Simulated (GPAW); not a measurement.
# BeTe (F-43m) in GPAW: a series of runs

The runs below take BeTe through single point, relaxation of cell and atoms, with LDA, PBE.

All numbers are computed with GPAW 26.7.0; they aren't measurements. Logs are shortened: lines on timing, memory, paths and dates and some standing lists are left out, and cuts for length are marked. The log counts tension as positive stress, the text compression.

## Step 1: The structure

It takes space group F-43m (No. 216, cubic). Conventional cell: a = 5.540 Å, b = 5.540 Å, c = 5.540 Å, α = 90.00°, β = 90.00°, γ = 90.00°. Te (site symmetry -43m) is surrounded by 4 Be at 2.40 Å. Around Be (site symmetry -43m) lie 4 Te at 2.40 Å.

## Step 2: Single point, LDA

Input file run.py:

```python
from ase import Atoms
from ase.dft.bandgap import bandgap
from ase.io import write
from ase.units import Bohr, GPa
from gpaw import GPAW, PW
from gpaw.elf import elf_from_dft_calculation

atoms = Atoms(['Te', 'Be'],
              cell=[[0.0, 2.77, 2.77],
                    [2.77, 0.0, 2.77],
                    [2.77, 2.77, 0.0]],
              scaled_positions=[[0.75, 0.75, 0.75],
                                [0.0, 0.0, 0.0]],
              pbc=True)

calc = GPAW(mode=PW(800),
            xc='LDA',
            kpts={'size': (8, 8, 8), 'gamma': True},
            occupations={'name': 'methfessel-paxton', 'order': 0, 'width': 0.02},
            nbands=11,
            convergence={'density': 1e-05, 'energy': 1e-05},
            maxiter=150,
            txt='gpaw.txt')
atoms.calc = calc
energy = atoms.get_potential_energy()
forces = atoms.get_forces()
stress = atoms.get_stress()
calc.write('gs.gpw')
write('result.traj', atoms)
print(f'Energy: {energy:.6f} eV')
print('Forces (eV/A):')
print(forces.round(4))
print('Stress (GPa):', (stress / GPa).round(3))
print('Fermi level:', round(calc.get_fermi_level(), 4), 'eV')
print(f'Gap: {bandgap(calc)[0]:.4f} eV, direct: {bandgap(calc, direct=True)[0]:.4f} eV')

# fields on the real-space grid
write('density.cube', atoms, data=calc.get_pseudo_density() * Bohr**3)
write('potential.cube', atoms, data=calc.get_electrostatic_potential())
write('elf.cube', atoms, data=elf_from_dft_calculation(calc).data)
```

Potentials or basis: the program's PAW data sets (release 1.2.1) made for this functional, pw.

Command:

```sh
OMP_NUM_THREADS=1 python run.py
```

gpaw.txt:

```text
__  _  _
 | _ |_)|_||  |
 |__||  | ||/\| - 26.7.0

Input parameters:
  mode=PW(ecut=800.0),
  convergence={'density': 1e-05, 'energy': 1e-05},
  kpts=MonkhorstPack(size=(8, 8, 8), gamma=True),
  maxiter=150,
  nbands=11,
  occupations=Occupations(name='methfessel-paxton', order=0, width=0.02),
  xc=XC(name='LDA')

Diagonalizing LCAO Hamiltonian
Converting LCAO to pw mode

                    Te

       Be

Atoms  # Å, Bohr magnetons
|   | symbol |        x |        y |        z |    initial magnetic moments |
|---|--------|----------|----------|----------|-----------------------------|
| 0 |     Te | 4.155000 | 4.155000 | 4.155000 | ( 0.0000,  0.0000,  0.0000) |
| 1 |     Be | 0.000000 | 0.000000 | 0.000000 | ( 0.0000,  0.0000,  0.0000) |

Unit cell  # Å
| periodic |        x |        y |        z |  lengths |    angles |
|----------|----------|----------|----------|----------|-----------|
|      yes | 0.000000 | 2.770000 | 2.770000 | 3.917372 | 60.000000 |
|      yes | 2.770000 | 0.000000 | 2.770000 | 3.917372 | 60.000000 |
|      yes | 2.770000 | 2.770000 | 0.000000 | 3.917372 | 60.000000 |

Number of symmetries: 24
Symmetry operations  # r_c * U_cc + t_c -> r_c
|    | kind |            matrix            |
|----|------|------------------------------|
|  0 |  E   |  1, 0, 0,  0, 1, 0,  0, 0, 1 |
|  1 |  σ   |  1, 0, 0,  0, 0, 1,  0, 1, 0 |
|  2 |  σ   |  1, 0,-1,  0, 1,-1,  0, 0,-1 |
|  3 |  C3  |  1, 0,-1,  0, 0,-1,  0, 1,-1 |
|  4 |  C3  |  1,-1, 0,  0,-1, 1,  0,-1, 0 |
|  5 |  σ   |  1,-1, 0,  0,-1, 0,  0,-1, 1 |
|  6 |  σ   |  0, 1, 0,  1, 0, 0,  0, 0, 1 |
|  7 |  C3  |  0, 1, 0,  0, 0, 1,  1, 0, 0 |
|  8 |  C2  |  0, 1,-1,  1, 0,-1,  0, 0,-1 |
|  9 |  S4  |  0, 1,-1,  0, 0,-1,  1, 0,-1 |
| 10 |  C3  |  0, 0, 1,  1, 0, 0,  0, 1, 0 |
| 11 |  σ   |  0, 0, 1,  0, 1, 0,  1, 0, 0 |
| 12 |  S4  |  0, 0,-1,  1, 0,-1,  0, 1,-1 |
| 13 |  C3  |  0, 0,-1,  0, 1,-1,  1, 0,-1 |
| 14 |  S4  |  0,-1, 1,  1,-1, 0,  0,-1, 0 |
| 15 |  C2  |  0,-1, 1,  0,-1, 0,  1,-1, 0 |
| 16 |  C3  |  0,-1, 0,  1,-1, 0,  0,-1, 1 |
| 17 |  S4  |  0,-1, 0,  0,-1, 1,  1,-1, 0 |
| 18 |  S4  | -1, 1, 0, -1, 0, 1, -1, 0, 0 |
| 19 |  C3  | -1, 1, 0, -1, 0, 0, -1, 0, 1 |
| 20 |  C3  | -1, 0, 1, -1, 1, 0, -1, 0, 0 |
| 21 |  S4  | -1, 0, 1, -1, 0, 0, -1, 1, 0 |
| 22 |  σ   | -1, 0, 0, -1, 1, 0, -1, 0, 1 |
| 23 |  C2  | -1, 0, 0, -1, 0, 1, -1, 1, 0 |

BZ-sampling:
  Number of BZ points: 512
  Number of IBZ points: 29

  Monkhorst-Pack size: [8, 8, 8]
  Monkhorst-Pack shift: [0.0625, 0.0625, 0.0625]

K-points  # in reciprocal-cell coordinates
|     |                                coordinates |     weight |
|-----|--------------------------------------------|------------|
|   0 | (  0.00000000,   0.00000000,   0.00000000) | 0.00195312 |
|   1 | (  0.12500000,   0.12500000,   0.00000000) | 0.01171875 |
|   2 | (  0.12500000,   0.12500000,   0.12500000) | 0.01562500 |
|   3 | (  0.25000000,   0.12500000,   0.12500000) | 0.02343750 |
|   4 | (  0.25000000,   0.25000000,   0.00000000) | 0.01171875 |
|   5 | (  0.25000000,   0.25000000,   0.12500000) | 0.04687500 |
|   6 | (  0.25000000,   0.25000000,   0.25000000) | 0.01562500 |
|   7 | (  0.37500000,   0.25000000,  -0.37500000) | 0.04687500 |
|   8 | (  0.37500000,   0.25000000,   0.12500000) | 0.04687500 |
|   9 | (  0.37500000,   0.25000000,   0.25000000) | 0.04687500 |
| ... |                                            |            |
|  28 | (  0.50000000,   0.50000000,   0.50000000) | 0.00781250 |

Plane wave coefficients: 2204
Cutoff: 800.0 eV

Spin-components: 1 (collinear spins)
Bands:           11
Projectors:      8
Spin-degeneracy: 2
Datatype:        complex128

Parallelization:
  kpt:    1
  domain: 1
  band:   1

Density:
  Valence electrons: 8.0
  Components: 1
  Grid points: [27 27 27]
  Charge: 0.0  # |e|

Potential:
  Grid points: [27 27 27]

species:
  Te:
    name:    Tellurium
    Z:       52.0
    valence: 6
    core:    46
    charge:  0.0  # [|e|]
    compensation charges:
      type: gauss
      rc: 0.36  # [Å]
      lmax: 2
    cutoffs:
      filter: 2.09  # [Å]
      core: 3.17  # [Å]
    projectors
    | kind |    occ | energy [eV] | rcut [Å] |
    |------|--------|-------------|----------|
    |   5s |  2.000 |     -15.337 |    1.180 |
    |   5p |  4.000 |      -6.113 |    1.196 |
    |    s |        |      11.875 |    1.180 |
    |    p |        |      21.098 |    1.196 |
    |    d |        |       0.000 |    1.238 |

    Using partial waves for Te as LCAO basis

  Be:
    name:    Beryllium
    Z:       4.0
    valence: 2
    core:    2
    charge:  0.0  # [|e|]
    compensation charges:
      type: gauss
      rc: 0.25  # [Å]
      lmax: 2
    cutoffs:
      filter: 1.42  # [Å]
      core: 1.84  # [Å]
    projectors
    | kind |    occ | energy [eV] | rcut [Å] |
    |------|--------|-------------|----------|
    |   2s |  2.000 |      -5.600 |    0.794 |
    |   2p |  0.000 |      -2.099 |    0.794 |
    |    s |        |      21.612 |    0.794 |

    Using partial waves for Be as LCAO basis

Reference energy: -185030.684589  # eV

eigensolver:
  PPCG
  Converge bands: occupied
  niter=2

density mixing:
  MSR1-Mixer
  Pratt-step length: 0.05
  Maximum mixing coefficient: 0.75
  Old densities: 10
  SVD Regularization: 0.005
  Good broyden scale: 1.0
  Trust region scale: 1.0
  Backstep threshold: 4.0
  History deletion threshold: 6.0
  Fourier metric: weight=20.0, sigma=0.015

occupation numbers:
  Methfessel-Paxton:
    width: 0.0200  # eV
    order: 0

poisson solver:
  ecut: 6400.0  # eV

xc functional:
  name: None

convergence criteria:
[... 6 lines left out ...]
|iter     | |      energy | eigst |  dens |
|---------|-|-------------|-------|-------|
|iter:   1| |   -8.995423 | -0.12 |       |
|iter:   2| |   -8.970767 | -2.13 | -0.90 |
|iter:   3| |   -8.813119 | -2.24 | -0.93 |
|iter:   4| |   -8.810031 | -3.31 | -1.56 |
|iter:   5| |   -8.810126 | -4.71 | -2.12 |
|iter:   6| |   -8.810131 | -5.88 | -2.68 |
|iter:   7| |   -8.810131c| -7.55c| -3.71 |
|iter:   8| |   -8.810132c| -7.75c| -4.16 |
|iter:   9| |   -8.810132c| -8.59c| -5.54c|

Converged in 9 steps
Energy contributions relative to reference atoms: (reference = -185030.684589)

Energy contributions:
  Kinetic:          18.558294
  Coulomb:         -16.652081
  Zero:              0.113678
  External:          0.000000
  Xc:              -10.830022
  Entropy:          -0.000000
  Spinorbit:         0.000000
  ----------------------------
  Free energy:      -8.810132
  Extrapolated:     -8.810132

dipole moment: (-0.473664, -0.473664, -0.473664)  # |e|*Ang

Fermi level: 6.546
Eigenvalues  # (at kpt = [0.000, 0.000, 0.000])
| band index |      eig [eV] | occ [0-2] |
|------------|---------------|-----------|
|          0 |        -7.371 |     2.000 |
|          1 |         5.292 |     2.000 |
|          2 |         5.292 |     2.000 |
|          3 |         5.292 |     2.000 |
|          4 |         8.873 |     0.000 |
|          5 |         8.873 |     0.000 |
|          6 |         8.873 |     0.000 |
|          7 |         9.354 |     0.000 |
|          8 |        13.581 |     0.000 |
|          9 |        16.081 |     0.000 |
|         10 |        16.564 |     0.000 |

Gap: 1.771 eV
Transition (v -> c):
  (s=0, k=0, n=3, [0.00, 0.00, 0.00]) -> (s=0, k=24, n=4, [0.50, 0.50, 0.00])
Direct/indirect transitions are different
Direct gap: 3.581 eV
Transition at: (s=0, k=0, n=3, [0.00, 0.00, 0.00])

Forces  # eV/Ang
|       x |       y |        z |
|---------|---------|----------|
| 0.00000 | 0.00000 |  0.00000 |  # Te   0
| 0.00000 | 0.00000 | -0.00000 |  # Be   1

Stress tensor  # eV/Ang^3
|         x |         y |         z |
|-----------|-----------|-----------|
| -0.003468 |  0.000000 |  0.000000 |
|  0.000000 | -0.003468 |  0.000000 |
|  0.000000 |  0.000000 | -0.003468 |

# Writing to gs.gpw (mode='')
```

stdout:

```text
Energy: -8.810132 eV
Forces (eV/A):
[[ 0.  0.  0.]
 [ 0.  0. -0.]]
Stress (GPa): [-0.556 -0.556 -0.556  0.     0.     0.   ]
Fermi level: 6.5457 eV
Gap: 1.7710 eV, direct: 3.5812 eV
```

Run time: 30 s. Hardware: 1 thread of AMD EPYC, shared host; peak memory 0.16 GiB.

What came out:

| Item | Value |
| --- | --- |
| Free energy | -8.8101 eV |
| Pressure | 0.6 GPa |
| Band gap on the k mesh | 1.77 eV, indirect (least direct gap 3.58 eV) |

Caveat: spin-orbit coupling is left out, which moves the levels of the heavy elements. A k mesh can miss the band edges.

## Step 3: Single point, PBE

Edit run.py of step 2 so:

```diff
@@ -1,4 +1,3 @@
-from ase import Atoms
 from ase.dft.bandgap import bandgap
-from ase.io import write
+from ase.io import read, write
 from ase.units import Bohr, GPa
@@ -7,14 +6,8 @@
 
-atoms = Atoms(['Te', 'Be'],
-              cell=[[0.0, 2.77, 2.77],
-                    [2.77, 0.0, 2.77],
-                    [2.77, 2.77, 0.0]],
-              scaled_positions=[[0.75, 0.75, 0.75],
-                                [0.0, 0.0, 0.0]],
-              pbc=True)
+atoms = read('BeTe.xyz')
 
 calc = GPAW(mode=PW(800),
-            xc='LDA',
+            xc='PBE',
             kpts={'size': (8, 8, 8), 'gamma': True},
-            occupations={'name': 'methfessel-paxton', 'order': 0, 'width': 0.02},
+            occupations={'name': 'methfessel-paxton', 'order': 0, 'width': 0.011},
             nbands=11,
```

Input file BeTe.xyz:

```xyz
2
Lattice="0.0000000000 2.7700000000 2.7700000000 2.7700000000 0.0000000000 2.7700000000 2.7700000000 2.7700000000 0.0000000000" Properties=species:S:1:pos:R:3 pbc="T T T"
Te     4.1550000000      4.1550000000      4.1550000000
Be     0.0000000000      0.0000000000      0.0000000000
```

Potentials or basis: GPAW PAW data sets (gpaw-data 1.2.1), pw.

Command:

```sh
OMP_NUM_THREADS=1 python run.py
```

It took 26 s on 1 thread of AMD EPYC, shared host; peak memory 0.17 GiB.

Results (log left out):

```yaml
Free_energy: -7.6079 eV
Pressure: 4.4 GPa
Band_gap_on_the_k_mesh: 1.86 eV, indirect (least direct gap 3.58 eV)
```

Levels at points of the mesh, in eV from the valence-band top:
```tsv
k point	band 1	band 2	band 3	band 4	band 5	band 6	band 7
(0.00, 0.00, 0.00)	-12.62	0.00	0.00	0.00	3.58	3.58	3.58
(0.50, 0.50, 0.00)	-10.60	-5.38	-2.84	-2.84	1.86	2.61	10.09
(0.50, 0.50, 0.50)	-11.15	-5.86	-1.22	-1.22	3.23	4.60	4.60
```

Caveat: spin-orbit coupling is left out, which moves the levels of the heavy elements.

## Step 4: Relaxation of cell and atoms, PBE

Input file run.py:

```python
from ase.filters import FrechetCellFilter
from ase.io import read, write
from ase.optimize import BFGS
from gpaw import GPAW, PW

atoms = read('BeTe.xyz')

calc = GPAW(mode=PW(800),
            xc='PBE',
            kpts={'size': (8, 8, 8), 'gamma': True},
            occupations={'name': 'fermi-dirac', 'width': 0.05},
            nbands=11,
            convergence={'density': 1e-05, 'forces': 0.0001},
            maxiter=150,
            txt='gpaw.txt')
atoms.calc = calc
opt = BFGS(FrechetCellFilter(atoms), trajectory='relax.traj', logfile='-')
done = opt.run(fmax=0.01, steps=40)
calc.write('gs.gpw')
write('result.traj', atoms)
print('Converged:', done)
print('Cell:', atoms.cell.cellpar().round(4))
print('Volume:', round(atoms.get_volume(), 4))
print(atoms.get_scaled_positions().round(5))
```

BeTe.xyz is that of step 3.

Potentials or basis: GPAW PAW data sets (gpaw-data 1.2.1), pw.

Command:

```sh
OMP_NUM_THREADS=1 python run.py
```

gpaw.txt:

```text
__  _  _
 | _ |_)|_||  |
 |__||  | ||/\| - 26.7.0

Input parameters:
  mode=PW(ecut=800.0),
  convergence={'density': 1e-05, 'forces': 0.0001},
  kpts=MonkhorstPack(size=(8, 8, 8), gamma=True),
  maxiter=150,
  nbands=11,
  occupations=Occupations(name='fermi-dirac', width=0.05),
  xc=XC(name='PBE')

Diagonalizing LCAO Hamiltonian
Converting LCAO to pw mode

                    Te

       Be

Atoms  # Å, Bohr magnetons
|   | symbol |        x |        y |        z |    initial magnetic moments |
|---|--------|----------|----------|----------|-----------------------------|
| 0 |     Te | 4.155000 | 4.155000 | 4.155000 | ( 0.0000,  0.0000,  0.0000) |
| 1 |     Be | 0.000000 | 0.000000 | 0.000000 | ( 0.0000,  0.0000,  0.0000) |

Unit cell  # Å
| periodic |        x |        y |        z |  lengths |    angles |
|----------|----------|----------|----------|----------|-----------|
|      yes | 0.000000 | 2.770000 | 2.770000 | 3.917372 | 60.000000 |
|      yes | 2.770000 | 0.000000 | 2.770000 | 3.917372 | 60.000000 |
|      yes | 2.770000 | 2.770000 | 0.000000 | 3.917372 | 60.000000 |

[... 479 lines left out ...]
| 0 |     Te | 4.245299 |  4.245299 | 4.245299 | ( 0.0000,  0.0000,  0.0000) |
| 1 |     Be | 0.000000 | -0.000000 | 0.000000 | ( 0.0000,  0.0000,  0.0000) |

Unit cell  # Å
| periodic |         x |        y |        z |  lengths |    angles |
|----------|-----------|----------|----------|----------|-----------|
|      yes | -0.000000 | 2.830199 | 2.830199 | 4.002506 | 60.000000 |
|      yes |  2.830199 | 0.000000 | 2.830199 | 4.002506 | 60.000000 |
|      yes |  2.830199 | 2.830199 | 0.000000 | 4.002506 | 60.000000 |

Number of symmetries: 24
Symmetry operations  # r_c * U_cc + t_c -> r_c
|    | kind |            matrix            |
|----|------|------------------------------|
|  0 |  E   |  1, 0, 0,  0, 1, 0,  0, 0, 1 |
|  1 |  σ   |  1, 0, 0,  0, 0, 1,  0, 1, 0 |
|  2 |  σ   |  1, 0,-1,  0, 1,-1,  0, 0,-1 |
|  3 |  C3  |  1, 0,-1,  0, 0,-1,  0, 1,-1 |
|  4 |  C3  |  1,-1, 0,  0,-1, 1,  0,-1, 0 |
|  5 |  σ   |  1,-1, 0,  0,-1, 0,  0,-1, 1 |
|  6 |  σ   |  0, 1, 0,  1, 0, 0,  0, 0, 1 |
|  7 |  C3  |  0, 1, 0,  0, 0, 1,  1, 0, 0 |
|  8 |  C2  |  0, 1,-1,  1, 0,-1,  0, 0,-1 |
[... 217 lines left out ...]
       Be

Atoms  # Å, Bohr magnetons
|   | symbol |        x |         y |        z |    initial magnetic moments |
|---|--------|----------|-----------|----------|-----------------------------|
| 0 |     Te | 4.250034 |  4.250034 | 4.250034 | ( 0.0000,  0.0000,  0.0000) |
| 1 |     Be | 0.000000 | -0.000000 | 0.000000 | ( 0.0000,  0.0000,  0.0000) |

Unit cell  # Å
| periodic |        x |        y |         z |  lengths |    angles |
|----------|----------|----------|-----------|----------|-----------|
|      yes | 0.000000 | 2.833356 |  2.833356 | 4.006971 | 60.000000 |
|      yes | 2.833356 | 0.000000 |  2.833356 | 4.006971 | 60.000000 |
|      yes | 2.833356 | 2.833356 | -0.000000 | 4.006971 | 60.000000 |

Number of symmetries: 24
Symmetry operations  # r_c * U_cc + t_c -> r_c
|    | kind |            matrix            |
|----|------|------------------------------|
|  0 |  E   |  1, 0, 0,  0, 1, 0,  0, 0, 1 |
|  1 |  σ   |  1, 0, 0,  0, 0, 1,  0, 1, 0 |
|  2 |  σ   |  1, 0,-1,  0, 1,-1,  0, 0,-1 |
|  3 |  C3  |  1, 0,-1,  0, 0,-1,  0, 1,-1 |
|  4 |  C3  |  1,-1, 0,  0,-1, 1,  0,-1, 0 |
|  5 |  σ   |  1,-1, 0,  0,-1, 0,  0,-1, 1 |
|  6 |  σ   |  0, 1, 0,  1, 0, 0,  0, 0, 1 |
|  7 |  C3  |  0, 1, 0,  0, 0, 1,  1, 0, 0 |
|  8 |  C2  |  0, 1,-1,  1, 0,-1,  0, 0,-1 |
[... 205 lines left out ...]
Forces  # eV/Ang
|       x |        y |        z |
|---------|----------|----------|
| 0.00000 |  0.00000 | -0.00000 |  # Te   0
| 0.00000 | -0.00000 |  0.00000 |  # Be   1

# Writing to gs.gpw (mode='')
```

It took 2.1 min on 1 thread of AMD EPYC, shared host; peak memory 0.19 GiB.

What came out:

| Quantity | Value |
| --- | --- |
| Free energy | -7.6469 eV |
| Relaxed volume | 22.75 Å³/atom |
| Relaxed cell | a = 4.007 Å, b = 4.007 Å, c = 4.007 Å, α = 60.00°, β = 60.00°, γ = 60.00° |
| Space group after relaxing (to 0.05 Å) | F-43m (No. 216) |
| Energy gained by relaxing | 19.5 meV/atom |
| Ionic steps | 4 |
| Pressure after relaxing | 0.0 GPa |
| Band gap on the k mesh | 2.03 eV, indirect (least direct gap 3.64 eV) |

Step by step:
```csv
step,energy change (eV),largest force (eV/Å),pressure (GPa),volume (Å³)
1,0.0000,0.0000,4.42,42.51
2,-0.0133,0.0000,3.52,43.05
3,-0.0390,0.0000,0.20,45.34
4,-0.0391,0.0000,0.01,45.49
```

Final structure:
```xyz
2
Lattice="0.0000 2.8334 2.8334 2.8334 0.0000 2.8334 2.8334 2.8334 0.0000" Properties=species:S:1:pos:R:3 pbc="T T T"
Te    4.2500    4.2500    4.2500
Be    0.0000    0.0000    0.0000
```

Caveat: the real-space grid changes only in steps as the cell moves; spin-orbit coupling is left out, which moves the levels of the heavy elements. PBE usually gives volumes a little too large and moduli too small.

(Part 1 of 2 ends here.)
